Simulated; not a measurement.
## ZrGeS under pressure

These are results of an electronic-structure code, DFT r2SCAN, scalar-relativistic, plane waves, PAW, not measurements. Run with 500 eV cutoff, 10×10×6 k-mesh, Gaussian smearing of 0.10 eV, no spin polarisation.

Starting point, cell and atoms relaxed:

```xyz
6
Lattice="3.6374 0.0000 0.0000 0.0000 3.6374 0.0000 0.0000 0.0000 8.0783" Properties=species:S:1:pos:R:3 pbc="T T T"
Zr    0.0000    1.8187    2.2182
Zr    1.8187    0.0000    5.8602
Ge    0.0000    0.0000    0.0000
Ge    1.8187    1.8187    0.0000
S     0.0000    1.8187    5.0199
S     1.8187    0.0000    3.0584
```

Cell and atoms are relaxed at each pressure within the symmetry of the start, at zero temperature, so transitions that lower the symmetry aren't seen. The k-mesh given is that at zero pressure and may differ at others.

Q: Give the structure at 60 GPa.

A:
```xyz
6
Lattice="3.3319 0.0000 0.0000 0.0000 3.3319 0.0000 0.0000 0.0000 7.3761" Properties=species:S:1:pos:R:3 pbc="T T T"
Zr    0.0000    1.6659    2.0521
Zr    1.6659    0.0000    5.3240
Ge    0.0000    0.0000    0.0000
Ge    1.6659    1.6659    0.0000
S     0.0000    1.6659    4.5727
S     1.6659    0.0000    2.8035
```
The structure is tetragonal, space group P4/nmm (No. 129). The conventional cell has a = 3.332 Å, b = 3.332 Å, c = 7.376 Å, α = 90.00°, β = 90.00°, γ = 90.00°. Zr (site symmetry 4mm) is surrounded by 5 S at 2.47 to 2.52 Å and 4 Ge at 2.64 Å. Ge (site symmetry -4m2) has 4 Ge at 2.36 Å and 4 Zr at 2.64 Å as nearest neighbours. S (site symmetry 4mm) is surrounded by 5 Zr at 2.47 to 2.52 Å.

Run times: 7 of the runs behind this (inputs of 6 atoms) took 1.8 to 3 min of wall time each (median 2.6 min), on 1 to 2 threads of Arm Neoverse V1 or virtual AMD Turin (Zen 5). For example: r2SCAN cell relaxation, 2.9 min on 2 threads. Launch command of the longest: `dft run input.yaml --threads 1 --pin off --max-ram 2560MiB --backend cpu --events-out ev --progress --plain --runs-dir out`. The hosts were shared with other jobs. The program was a development build.
